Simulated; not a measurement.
Crystal: CSO.

```
S O C
1.0
     2.60072   -3.62786    0.00000
     2.60072    3.62786    0.00000
    -0.93099    0.00000    4.14162
S O C
1 1 1
Direct
  0.31168 0.31168 0.99850
  0.78374 0.78374 0.43643
  0.58039 0.58039 0.24835
```

The cell comes from a database or a generator and needn't be the stable form of this composition.

Base run:

```yaml
Program: an electronic-structure code
Functional: r2SCAN0 form with a typed share of exact exchange
Potentials_or_basis: built-in PAW
Cutoff: "500 eV (not typed: the program's choice for these potentials)"
k_mesh: 4 × 4 × 4
Occupations: fermi-dirac, width 0.05 eV
Spin: no spin polarisation
```

Its results: band gap on the k mesh 6.13 eV, indirect (least direct gap 6.23 eV); pressure -2.3 GPa; largest force 2.181 eV/Å.

Question: After a change of settings the same cell gave: band gap on the k mesh 8.04 eV, indirect (least direct gap 8.16 eV); pressure -3.6 GPa; largest force 3.440 eV/Å. Which change was it?
A. share of exact exchange from 0.1 to 0.15
B. share of exact exchange from 0.1 to 0.35
C. share of exact exchange from 0.1 to 0.5
D. functional from r2SCAN0 form with a typed share of exact exchange to r2SCAN0; share of exact exchange from 0.1 to 0.25

Answer: B.

Caveats: the PAW data sets come from PBE, with cores solved anew for the run's functional, which leaves a small shift of forces and pressure; forces of over 1 eV/Å show positions far from the minimum, so gaps and moduli don't describe the material at rest; the thresholds are loose for stress.

Time and hardware: 6 timed runs behind this (inputs of 3 atoms) took 4.6 to 73 s of wall time each (median 59 s), on 2 threads of Arm Neoverse V1. Among them: r2SCAN0 single point, 61 s. Launch command: `dft run input.yaml --threads 2 --pin off --max-ram 5632MiB --backend cpu --events-out ev --progress --plain --runs-dir out`. The hosts were shared with other jobs. The program was a development build.
